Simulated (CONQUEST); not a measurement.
The system is Y.

```
Y
1.0
     3.64254    0.00000    0.00000
     0.00000    6.30907    0.00000
     0.00000    0.00000   11.84413
Y
8
Direct
  0.00000 0.33333 0.25000
  0.50000 0.83333 0.25000
  0.00000 0.00000 0.50000
  0.50000 0.50000 0.50000
  0.00000 0.66667 0.75000
  0.50000 0.16667 0.75000
  0.00000 0.00000 0.00000
  0.50000 0.50000 0.00000
```

* Program: CONQUEST 1.3
* Task: single point
* Functional: PBE
* Potentials or basis: PseudoDojo NC PBE, DZP, grid cutoff 120 Ha
* k mesh: 7 × 4 × 3
* Occupations: fermi-dirac, width 0.05 eV
* Spin: no spin polarisation

On this cell: pressure -1.5 GPa; largest force under 0.003 eV/Å; band gap on the k mesh none (metal or under the smearing width).

The same run follows on a disturbed copy (atoms moved at random, drawn with an rms of 0.05 Å):

```
Y
1.0
     3.64254    0.00000    0.00000
     0.00000    6.30907    0.00000
     0.00000    0.00000   11.84413
Y
8
Direct
  0.49440 0.83889 0.24855
  0.99440 0.33889 0.24855
  0.49008 0.49929 0.49541
  0.99008 0.99929 0.49541
  0.00155 0.67063 0.74727
  0.50155 0.17063 0.74727
  0.49292 0.49952 0.00093
  0.99292 0.99952 0.00093
```

Question: What changes?

Answer: The energy (extrapolated to zero smearing) moves by +1.4 meV/atom; pressure -1.5 GPa; largest force 0.122 eV/Å; band gap on the k mesh none (metal or under the smearing width).

Forces on the atoms (eV/Å):
```
Y   -0.011 -0.040 -0.016
Y   -0.011 -0.040 -0.016
Y    0.028  0.034  0.099
Y    0.028  0.034  0.099
Y   -0.035 -0.024  0.034
Y   -0.035 -0.024  0.034
Y    0.020  0.033 -0.116
Y    0.020  0.033 -0.116
```

Stress tensor (GPa, compression positive):
```
-1.32 -0.02  0.00
-0.02 -1.22  0.01
 0.00  0.01 -1.99
```

Caveats: the box holds several primitive cells, so bands are folded and the points are those of the box's own zone; the basis of atomic orbitals isn't converged, which shifts pressures, moduli and gaps.

Timing: of two timed runs behind this (PBE single point), the shorter took 2.6 min of wall time and the longer 4.8 min, on one thread of Intel Xeon at 2.6 GHz (Ice Lake). Launch command: `OMP_NUM_THREADS=1 Conquest`. The hosts were shared with other jobs.
